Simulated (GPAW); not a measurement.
# AlN (P6_3mc) in GPAW: further runs

One crystal, AlN, is run at these levels: BLYP+D3(BJ), revPBE+D3; tasks: relaxation of cell and atoms.

Everything below comes from runs of GPAW 26.7.0. Logs are shortened: lines on timing, memory, paths and dates and some standing lists are left out, and cuts for length are marked. The log counts tension as positive stress, the text compression.

### Step 1. Starting point

It takes space group P6_3mc (No. 186, hexagonal). The conventional cell has a = 3.113 Å, b = 3.113 Å, c = 4.981 Å, α = 90.00°, β = 90.00°, γ = 120.00°. Al (site symmetry 3m) is surrounded by 4 N at 1.89 Å. N (site symmetry 3m) is surrounded by 4 Al at 1.89 Å.

### Step 2. Relaxation of cell and atoms, BLYP+D3(BJ), target pressure 20 GPa, at which the enthalpy is minimised

File run.py:

```python
from ase import Atoms
from ase.calculators.mixing import SumCalculator
from ase.filters import FrechetCellFilter
from ase.io import write
from ase.optimize import FIRE
from ase.units import GPa
from dftd3.ase import DFTD3
from gpaw import GPAW, PW, setup_paths

setup_paths.insert(0, '.')

atoms = Atoms(['Al', 'Al', 'N', 'N'],
              cell=[[3.113, 0.0, 0.0],
                    [-1.5565, 2.695937082, 0.0],
                    [0.0, 0.0, 4.981]],
              scaled_positions=[[0.6666666667, 0.3333333333, 0.5],
                                [0.3333333333, 0.6666666667, 0.0],
                                [0.6666666667, 0.3333333333, 0.88],
                                [0.3333333333, 0.6666666667, 0.38]],
              pbc=True)

calc = GPAW(mode=PW(800),
            xc='BLYP',
            kpts={'size': (7, 7, 4), 'gamma': True},
            occupations={'name': 'fermi-dirac', 'width': 0.05},
            nbands=18,
            convergence={'density': 1e-05, 'energy': 1e-05},
            eigensolver='davidson',
            maxiter=150,
            txt='gpaw.txt')
atoms.calc = SumCalculator([calc, DFTD3(method='blyp', damping='d3bj')])
opt = FIRE(FrechetCellFilter(atoms, scalar_pressure=20 * GPa), trajectory='relax.traj', logfile='-')
done = opt.run(fmax=0.01, steps=40)
calc.write('gs.gpw')
write('result.traj', atoms)
print('Converged:', done)
print('Cell:', atoms.cell.cellpar().round(4))
print('Volume:', round(atoms.get_volume(), 4))
print(atoms.get_scaled_positions().round(5))
```

Potentials or basis: PAW data sets generated in the run's folder for this functional, pw.

Command:

```console
$ gpaw-setup -f BLYP Al N
$ OMP_NUM_THREADS=1 python run.py
```

gpaw.txt:

```text
__  _  _
 | _ |_)|_||  |
 |__||  | ||/\| - 26.7.0

Input parameters:
  mode=PW(ecut=800.0),
  convergence={'density': 1e-05, 'energy': 1e-05},
  eigensolver=Davidson(niter=2),
  kpts=MonkhorstPack(size=(7, 7, 4), gamma=True),
  maxiter=150,
  nbands=18,
  occupations=Occupations(name='fermi-dirac', width=0.05),
  xc=XC(name='BLYP')

Diagonalizing LCAO Hamiltonian
Converting LCAO to pw mode

           N

           Al
        N

        Al

Atoms  # Å, Bohr magnetons
|   | symbol |         x |        y |        z |    initial magnetic moments |
|---|--------|-----------|----------|----------|-----------------------------|
| 0 |     Al |  1.556500 | 0.898646 | 2.490500 | ( 0.0000,  0.0000,  0.0000) |
| 1 |     Al | -0.000000 | 1.797291 | 0.000000 | ( 0.0000,  0.0000,  0.0000) |
| 2 |      N |  1.556500 | 0.898646 | 4.383280 | ( 0.0000,  0.0000,  0.0000) |
| 3 |      N | -0.000000 | 1.797291 | 1.892780 | ( 0.0000,  0.0000,  0.0000) |

Unit cell  # Å
| periodic |         x |        y |        z |  lengths |     angles |
|----------|-----------|----------|----------|----------|------------|
|      yes |  3.113000 | 0.000000 | 0.000000 | 3.113000 |  90.000000 |
|      yes | -1.556500 | 2.695937 | 0.000000 | 3.113000 |  90.000000 |
|      yes |  0.000000 | 0.000000 | 4.981000 | 4.981000 | 120.000000 |

Number of symmetries: 6
Symmetry operations  # r_c * U_cc + t_c -> r_c
|   | kind |            matrix            |
|---|------|------------------------------|
| 0 |  σ   |  1, 1, 0,  0,-1, 0,  0, 0, 1 |
| 1 |  E   |  1, 0, 0,  0, 1, 0,  0, 0, 1 |
| 2 |  C3  |  0, 1, 0, -1,-1, 0,  0, 0, 1 |
| 3 |  σ   |  0,-1, 0, -1, 0, 0,  0, 0, 1 |
| 4 |  σ   | -1, 0, 0,  1, 1, 0,  0, 0, 1 |
| 5 |  C3  | -1,-1, 0,  1, 0, 0,  0, 0, 1 |
[... 125 lines left out ...]
convergence criteria:
- Maximum integral of absolute [dens]ity change: 1e-05 electrons / valence electron
- Maximum [total energy] change in last 3 cyles: 1e-05 eV / valence electron
- Maximum integral of absolute [eigenst]ate change: 4e-08 eV^2 / valence electron
maximum number of iterations: 150

SCF iterations
|iter     | |      energy | eigst |  dens |
|---------|-|-------------|-------|-------|
|iter:   1| |  -32.703600 | -0.25 |       |
|iter:   2| |  -31.439214 | -1.75 | -0.52 |
|iter:   3| |  -27.797047 | -0.73 | -0.57 |
|iter:   4| |  -27.795040 | -2.29 | -1.20 |
|iter:   5| |  -27.804236 | -3.38 | -1.51 |
|iter:   6| |  -27.804307 | -4.69 | -2.70 |
|iter:   7| |  -27.804351c| -5.62 | -3.04 |
|iter:   8| |  -27.804349c| -6.99 | -3.85 |
|iter:   9| |  -27.804349c| -8.16c| -4.24 |
|iter:  10| |  -27.804350c| -8.82c| -4.68 |
|iter:  11| |  -27.804350c|-10.41c| -5.67c|
[... 307 lines left out ...]
Atoms  # Å, Bohr magnetons
|   | symbol |         x |        y |         z |    initial magnetic moments |
|---|--------|-----------|----------|-----------|-----------------------------|
| 0 |     Al |  1.539639 | 0.888911 |  2.462979 | ( 0.0000,  0.0000,  0.0000) |
| 1 |     Al | -0.000000 | 1.777822 | -0.003022 | ( 0.0000,  0.0000,  0.0000) |
| 2 |      N |  1.539639 | 0.888911 |  4.343181 | ( 0.0000,  0.0000,  0.0000) |
| 3 |      N | -0.000000 | 1.777822 |  1.877166 | ( 0.0000,  0.0000,  0.0000) |

Unit cell  # Å
| periodic |         x |         y |        z |  lengths |     angles |
|----------|-----------|-----------|----------|----------|------------|
|      yes |  3.079278 | -0.000000 | 0.000000 | 3.079278 |  90.000000 |
|      yes | -1.539639 |  2.666733 | 0.000000 | 3.079278 |  90.000000 |
|      yes |  0.000000 |  0.000000 | 4.932001 | 4.932001 | 120.000000 |

Number of symmetries: 6
Symmetry operations  # r_c * U_cc + t_c -> r_c
|   | kind |            matrix            |
|---|------|------------------------------|
| 0 |  σ   |  1, 1, 0,  0,-1, 0,  0, 0, 1 |
| 1 |  E   |  1, 0, 0,  0, 1, 0,  0, 0, 1 |
| 2 |  C3  |  0, 1, 0, -1,-1, 0,  0, 0, 1 |
| 3 |  σ   |  0,-1, 0, -1, 0, 0,  0, 0, 1 |
| 4 |  σ   | -1, 0, 0,  1, 1, 0,  0, 0, 1 |
| 5 |  C3  | -1,-1, 0,  1, 0, 0,  0, 0, 1 |
[... 189 lines left out ...]
Stress tensor  # eV/Ang^3
|         x |         y |         z |
|-----------|-----------|-----------|
| -0.087733 | -0.000000 |  0.000000 |
| -0.000000 | -0.087733 |  0.000000 |
|  0.000000 |  0.000000 | -0.090363 |

Forces  # eV/Ang
|       x |        y |        z |
|---------|----------|----------|
| 0.00000 |  0.00000 | -0.03679 |  # Al   0
| 0.00000 | -0.00000 | -0.03681 |  # Al   1
| 0.00000 | -0.00000 |  0.03641 |  # N    2
| 0.00000 |  0.00000 |  0.03641 |  # N    3

Interpolating wave functions to new cell

           N

           Al
        N
[... 217 lines left out ...]
Stress tensor  # eV/Ang^3
|         x |         y |         z |
|-----------|-----------|-----------|
| -0.136485 | -0.000000 |  0.000000 |
| -0.000000 | -0.136485 |  0.000000 |
|  0.000000 |  0.000000 | -0.129280 |

Forces  # eV/Ang
|        x |       y |        z |
|----------|---------|----------|
|  0.00000 | 0.00000 |  0.02513 |  # Al   0
| -0.00000 | 0.00000 |  0.02511 |  # Al   1
| -0.00000 | 0.00000 | -0.02557 |  # N    2
|  0.00000 | 0.00000 | -0.02486 |  # N    3

Interpolating wave functions to new cell

           N

           Al
        N
[... 1399 lines left out ...]
Stress tensor  # eV/Ang^3
|         x |         y |         z |
|-----------|-----------|-----------|
| -0.237120 | -0.000000 |  0.000000 |
| -0.000000 | -0.237120 | -0.000000 |
|  0.000000 | -0.000000 | -0.227567 |

Forces  # eV/Ang
|        x |       y |        z |
|----------|---------|----------|
| -0.00000 | 0.00000 | -0.01804 |  # Al   0
|  0.00000 | 0.00000 | -0.01806 |  # Al   1
|  0.00000 | 0.00000 |  0.01796 |  # N    2
|  0.00000 | 0.00000 |  0.01784 |  # N    3

Interpolating wave functions to new cell

           N

           Al
        N
[... 2105 lines left out ...]
Stress tensor  # eV/Ang^3
|         x |         y |         z |
|-----------|-----------|-----------|
| -0.186168 | -0.000000 |  0.000000 |
| -0.000000 | -0.186168 | -0.000000 |
|  0.000000 | -0.000000 | -0.184706 |

Forces  # eV/Ang
|       x |        y |        z |
|---------|----------|----------|
| 0.00000 |  0.00000 | -0.00855 |  # Al   0
| 0.00000 |  0.00000 | -0.00852 |  # Al   1
| 0.00000 | -0.00000 |  0.00832 |  # N    2
| 0.00000 |  0.00000 |  0.00830 |  # N    3

Interpolating wave functions to new cell

           N

           Al
        N
[... 189 lines left out ...]
| band index |      eig [eV] | occ [0-2] |
|------------|---------------|-----------|
|          0 |        -8.185 |     2.000 |
|          1 |        -5.773 |     2.000 |
|          2 |         1.200 |     2.000 |
|          3 |         6.532 |     2.000 |
|          4 |         6.532 |     2.000 |
|          5 |         7.200 |     2.000 |
[... 8 lines left out ...]
|         14 |        21.537 |     0.000 |
|         15 |        21.638 |     0.000 |
|        ... |   
[... cut ...]
ce electrons: 16.0
  Components: 1
  Grid points: [20 20 32]
  Charge: 0.0  # |e|

Potential:
  Grid points: [20 20 32]

species:
  Al:
    name:    Aluminium
    Z:       13.0
    valence: 3
    core:    10
    charge:  0.0  # [|e|]
    compensation charges:
      type: gauss
      rc: 0.34  # [Å]
      lmax: 2
    cutoffs:
      filter: 1.91  # [Å]
      core: 2.36  # [Å]
    projectors
[... 1555 lines left out ...]
Forces  # eV/Ang
|        x |        y |        z |
|----------|----------|----------|
| -0.00000 |  0.00000 | -0.00386 |  # Al   0
|  0.00000 |  0.00000 | -0.00386 |  # Al   1
|  0.00000 | -0.00000 |  0.00365 |  # N    2
|  0.00000 |  0.00000 |  0.00365 |  # N    3

# Writing to gs.gpw (mode='')
```

Wall time 3.2 min (1 thread of AMD EPYC 9R14 (Zen 4), shared host); peak memory 0.32 GiB.

What came out:

| Property | Result |
| --- | --- |
| Free energy | -29.9293 eV |
| Relaxed volume | 9.51 Å³/atom |
| Relaxed cell | a = 3.020 Å, b = 3.020 Å, c = 4.818 Å, α = 90.00°, β = 90.00°, γ = 120.00° |
| Space group after relaxing (to 0.05 Å) | P6_3mc (No. 186) |
| Energy change on relaxing (the enthalpy is what falls) | +50.9 meV/atom |
| Ionic steps | 38 |
| Pressure after relaxing | 20.1 GPa |
| Band gap on the k mesh | 5.39 eV, direct |
| Dispersion energy per atom | -0.642 eV |

The path:
```
step  energy change (eV)  largest force (eV/Å)  pressure (GPa)  volume (Å³)
   1              0.0000                0.1116           -2.39        41.80
   2             -0.0022                0.0840           -0.17        41.35
   3              0.0113                0.0332            4.32        40.50
   4              0.0708                0.0284           11.02        39.38
   5              0.1953                0.0707           19.66        38.12
   6              0.3677                0.0431           28.58        37.00
   7              0.3614                0.0400           28.29        37.04
   8              0.3492                0.0340           27.71        37.11
   9              0.3317                0.0259           26.88        37.21
  10              0.3101                0.0166           25.82        37.33
  11              0.2856                0.0074           24.58        37.48
  12              0.2593                0.0011           23.21        37.65
  13              0.2324                0.0067           21.76        37.84
  14              0.2035                0.0077           20.13        38.05
  15              0.1760                0.0080           18.48        38.27
  16              0.1762                0.0078           18.50        38.27
  17              0.1768                0.0075           18.53        38.27
  18              0.1777                0.0070           18.58        38.26
  19              0.1788                0.0063           18.65        38.25
  20              0.1802                0.0056           18.73        38.24
  21              0.1817                0.0047           18.83        38.23
  22              0.1836                0.0039           18.94        38.21
  23              0.1859                0.0029           19.08        38.19
  24              0.1888                0.0019           19.25        38.17
  25              0.1921                0.0010           19.44        38.14
  26              0.1960                0.0003           19.68        38.11
  27              0.2006                0.0002           19.94        38.08
  28              0.2054                0.0015           20.22        38.04
  29              0.2054                0.0015           20.22        38.04
  30              0.2053                0.0015           20.22        38.04
  31              0.2052                0.0015           20.21        38.04
  32              0.2050                0.0016           20.20        38.04
  33              0.2049                0.0016           20.19        38.04
  34              0.2047                0.0016           20.18        38.04
  35              0.2045                0.0017           20.17        38.05
  36              0.2042                0.0017           20.15        38.05
  37              0.2038                0.0018           20.13        38.05
  38              0.2034                0.0018           20.10        38.05
```

Final structure:
```
CELL_PARAMETERS angstrom
3.02007 0.00000 0.00000
-1.51004 2.61546 0.00000
0.00000 0.00000 4.81755
ATOMIC_POSITIONS crystal
Al 0.66667 0.33333 0.49850
Al 0.33333 0.66667 0.99850
N 0.66667 0.33333 0.88147
N 0.33333 0.66667 0.38147
```

Caveat: the real-space grid changes only in steps as the cell moves; an odd mesh through Γ misses points on the zone boundary, where band edges often lie.

### Step 3. Relaxation of cell and atoms, revPBE+D3, target pressure 1 GPa, at which the enthalpy is minimised

File run.py:

```python
from ase.calculators.mixing import SumCalculator
from ase.filters import FrechetCellFilter
from ase.io import read, write
from ase.optimize import LBFGS
from ase.units import GPa
from dftd3.ase import DFTD3
from gpaw import GPAW, PW

atoms = read('AlN.cif')

calc = GPAW(mode=PW(800),
            xc='revPBE',
            kpts={'size': (7, 7, 4), 'gamma': True},
            occupations={'name': 'fermi-dirac', 'width': 0.05},
            nbands=18,
            convergence={'density': 1e-05, 'energy': 1e-05},
            maxiter=150,
            txt='gpaw.txt')
atoms.calc = SumCalculator([calc, DFTD3(method='revpbe', damping='d3zero')])
opt = LBFGS(FrechetCellFilter(atoms, scalar_pressure=1 * GPa), trajectory='relax.traj', logfile='-')
done = opt.run(fmax=0.02, steps=100)
calc.write('gs.gpw')
write('result.traj', atoms)
print('Converged:', done)
print('Cell:', atoms.cell.cellpar().round(4))
print('Volume:', round(atoms.get_volume(), 4))
print(atoms.get_scaled_positions().round(5))
```

File AlN.cif:

```cif
data_AlN
_cell_length_a 3.11300000
_cell_length_b 3.11300000
_cell_length_c 4.98100000
_cell_angle_alpha 90.00000000
_cell_angle_beta 90.00000000
_cell_angle_gamma 120.00000000
_space_group_name_H-M_alt 'P6_3mc'
_space_group_name_Hall 'P 6c -2c'
_space_group_IT_number 186
loop_
_space_group_symop_operation_xyz
'x,y,z'
'x-y,x,z+1/2'
'-y,x-y,z'
'-x,-y,z+1/2'
'-x+y,-x,z'
'y,-x+y,z+1/2'
'y,x,z+1/2'
'x,x-y,z'
'x-y,-y,z+1/2'
'-y,-x,z'
'-x,-x+y,z+1/2'
'-x+y,y,z'
loop_
_atom_site_label
_atom_site_type_symbol
_atom_site_symmetry_multiplicity
_atom_site_Wyckoff_symbol
_atom_site_fract_x
_atom_site_fract_y
_atom_site_fract_z
_atom_site_occupancy
Al1 Al 2 b 0.6666666667 0.3333333333 0.5000000000 1
N1 N 2 b 0.6666666667 0.3333333333 0.8800000000 1
```

Potentials or basis: the program's PAW data sets (release 1.2.1) made for this functional, pw.

Command:

```console
$ OMP_NUM_THREADS=1 python run.py
```

Wall time 48 s (1 thread of Intel Xeon 6975P-C (Granite Rapids), shared host); peak memory 0.26 GiB.

Results (log left out):

```
Free energy                                            : -29.5957 eV
Relaxed volume                                         : 10.46 Å³/atom
Relaxed cell                                           : a = 3.109 Å, b = 3.109 Å, c = 5.000 Å, α = 90.00°, β = 90.00°, γ = 120.00°
Space group after relaxing (to 0.05 Å)                 : P6_3mc (No. 186)
Energy change on relaxing (the enthalpy is what falls) : -0.5 meV/atom
Ionic steps                                            : 6
Pressure after relaxing                                : 0.9 GPa
Largest force after relaxing                           : 0.012 eV/Å
Band gap on the k mesh                                 : 4.24 eV, direct
Dispersion energy per atom                             : -0.301 eV
```

Forces in eV/Å, atoms in the order of the input:
```
Al   0.000  0.000  0.012
Al   0.000  0.000  0.012
N    0.000  0.000 -0.011
N    0.000  0.000 -0.011
```

The path:
| step | energy change (eV) | largest force (eV/Å) | pressure (GPa) | volume (Å³) |
| --- | --- | --- | --- | --- |
| 1 | 0.0000 | 0.1004 | 1.19 | 41.80 |
| 2 | -0.0008 | 0.0528 | 1.15 | 41.81 |
| 3 | -0.0012 | 0.0135 | 1.08 | 41.82 |
| 4 | -0.0013 | 0.0177 | 1.07 | 41.82 |
| 5 | -0.0017 | 0.0231 | 0.96 | 41.85 |
| 6 | -0.0019 | 0.0115 | 0.93 | 41.86 |

Final structure:
```
CELL_PARAMETERS angstrom
3.10914 0.00000 0.00000
-1.55457 2.69259 0.00000
0.00000 0.00000 5.00008
ATOMIC_POSITIONS crystal
Al 0.66667 0.33333 0.49969
Al 0.33333 0.66667 0.99969
N 0.66667 0.33333 0.88033
N 0.33333 0.66667 0.38033
```

Levels at points of the mesh, in eV from the valence-band top:
| k point | band 6 | band 7 | band 8 | band 9 | band 10 | band 11 |
| --- | --- | --- | --- | --- | --- | --- |
| (0.00, 0.00, 0.00) | -0.17 | -0.17 | 0.00 | 4.24 | 6.77 | 10.64 |
| (0.00, 0.00, 0.50) | -0.50 | -0.50 | -0.50 | 6.53 | 6.53 | 10.39 |

Caveat: the real-space grid changes only in steps as the cell moves. Expect the measured gap to be larger: semilocal functionals such as revPBE lack the derivative discontinuity.
